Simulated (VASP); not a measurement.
The system is Ti3AlC.

```xyz
5
Lattice="4.1699 0.0000 0.0000 0.0000 4.1699 0.0000 0.0000 0.0000 4.1699" Properties=species:S:1:pos:R:3 pbc="T T T"
Ti    0.0000    2.0850    2.0850
Ti    2.0850    0.0000    2.0850
Ti    2.0850    2.0850    0.0000
Al    0.0000    0.0000    0.0000
C     2.0850    2.0850    2.0850
```

The cell comes from a database or a generator and needn't be the stable form of this composition.

| Item | Value |
| --- | --- |
| Program | VASP 6.6.1 |
| Task | relaxation of cell and atoms |
| Functional | PBE |
| Dispersion | D3 |
| Potentials or basis | VASP PAW PBE potentials, release 64 (Ti_sv, Al, C) |
| Cutoff | 600 eV |
| k mesh | 5 × 5 × 5 |
| Occupations | fermi-dirac, width 0.05 eV |
| Spin | no spin polarisation |

At the start: pressure -3.3 GPa; volume 14.50 Å³/atom.

Q: Where does the relaxation end?

A: Over 3 steps the energy falls by 3.2 meV/atom and the volume is 14.20 Å³/atom (-2.1 %); space group Pm-3m (No. 221, to 0.05 Å).

Step by step:
```
step  energy change (eV)  largest force (eV/Å)  pressure (GPa)  volume (Å³)
   1              0.0000                0.0000           -3.26        72.51
   2              0.0013                0.0000            3.65        69.45
   3             -0.0158                0.0000           -0.01        70.99
```

Final structure:
```
Ti Al C
1.0
     4.14058    0.00000    0.00000
     0.00000    4.14058    0.00000
     0.00000    0.00000    4.14058
Ti Al C
3 1 1
Cartesian
  0.0000 2.0703 2.0703
  2.0703 0.0000 2.0703
  2.0703 2.0703 0.0000
  0.0000 0.0000 0.0000
  2.0703 2.0703 2.0703
```

Caveat: pairwise dispersion overbinds metals, which lowers pressure and volume.

Run time: the PBE+D3 cell relaxation behind this (5 atoms in its input) took 40 s of wall time on one MPI rank of Intel Xeon 6975P-C (Granite Rapids). The command was `mpirun -np 1 vasp_std > vasp.out`. The host was shared, so the time is rough.
